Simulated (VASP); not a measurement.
# Compounds in the zincblende structure: transport in the constant relaxation-time approximation

PBE, Boltzmann transport, constant relaxation time, VASP 6.6.1. Variation: linear energy grid. Cutoff, mesh and other numerical settings are chosen for each system.

| System | k mesh | ELPH_TRANSPORT_DFERMI_TOL | Electron mobility at 300 K (cm²/(V s)) | Hole mobility at 300 K (cm²/(V s)) | Electrons less holes for that mobility (10^18 cm⁻³) | Holes less electrons for that mobility (10^18 cm⁻³) |
|---|---|---|---|---|---|---|
| BAs | 7 × 7 × 7 | 0.0001 | 67 | 64 | 10.00 | 10.00 |
| AlAs | 6 × 6 × 6 | 1e-06 | 60 | 37 | 9.82 | 10.18 |
| GaAs | 6 × 6 × 6 | 0.0001 | 352 | 53 | 1.00 | 1.00 |
| ZnSe | 6 × 6 × 6 | 1e-08 | 206 | 28 | 1.00 | 1.00 |
| BeTe | 6 × 6 × 6 | 0.0001 | 55 | 49 | 1.00 | 1.00 |
| CdTe | 5 × 5 × 5 | 1e-08 | 186 | 36 | 10.00 | 10.00 |

Limits: Conductivity, mobility and heat conductivity scale with the typed relaxation time, here the same at all temperatures, so the change of scattering with temperature is missing; convergence in the dense mesh isn't shown: a finer one can change the values by tens of percent, and electrons in a sharp valley severalfold; spin-orbit coupling is left out, which matters most with heavy elements; noted for GaAs: on the linear energy grid this version miscounts the few carriers of a semiconductor, so its mobilities here are the conductivity over the typed density.

## Input for GaAs

INCAR:
```
ALGO = Normal
EDIFF = 1E-8
EFERMI = MIDGAP
ELPH_FERMI_NEDOS = 2001
ELPH_ISMEAR = -24
ELPH_MODE = TRANSPORT
ELPH_SCATTERING_APPROX = CRTA
ELPH_SELFEN_CARRIER_DEN = -1e20 -1e19 -1e18 -1e17 1e17 1e18 1e19 1e20
ELPH_SELFEN_TEMPS = 300 500 700 900
ELPH_TRANSPORT_DFERMI_TOL = 1E-4
ELPH_TRANSPORT_DRIVER = 1
ENCUT = 380
GGA = PE
ISMEAR = 0
KPAR = 4
LASPH = True
LCHARG = False
LREAL = False
LWAVE = False
NELM = 100
PREC = Accurate
SIGMA = 0.01
TRANSPORT_NEDOS = 2001
TRANSPORT_RELAXATION_TIME = 1E-14
```

KPOINTS:
```
k-points
0
Gamma
  6 6 6
```

KPOINTS_ELPH:
```
Automatic mesh
0
Gamma
  33 33 33
  0 0 0
```

POSCAR:
```
GaAs
1.0
    0.0000000000      2.8268500000      2.8268500000
    2.8268500000      0.0000000000      2.8268500000
    2.8268500000      2.8268500000      0.0000000000
As Ga
1 1
Direct
    0.7500000000      0.7500000000      0.7500000000
    0.0000000000      0.0000000000      0.0000000000
```

Commands:
```
cat potpaw_PBE.64/As/POTCAR potpaw_PBE.64/Ga_d/POTCAR > POTCAR
mpirun -np 4 vasp_std > vasp.out
```

Time and hardware: 6 timed runs behind this (inputs of 2 atoms) needed 57 s to 2.1 min of wall time each (median 76 s), on 4 MPI ranks of various AMD EPYC and Intel Xeon processors. The hosts were shared with other jobs.
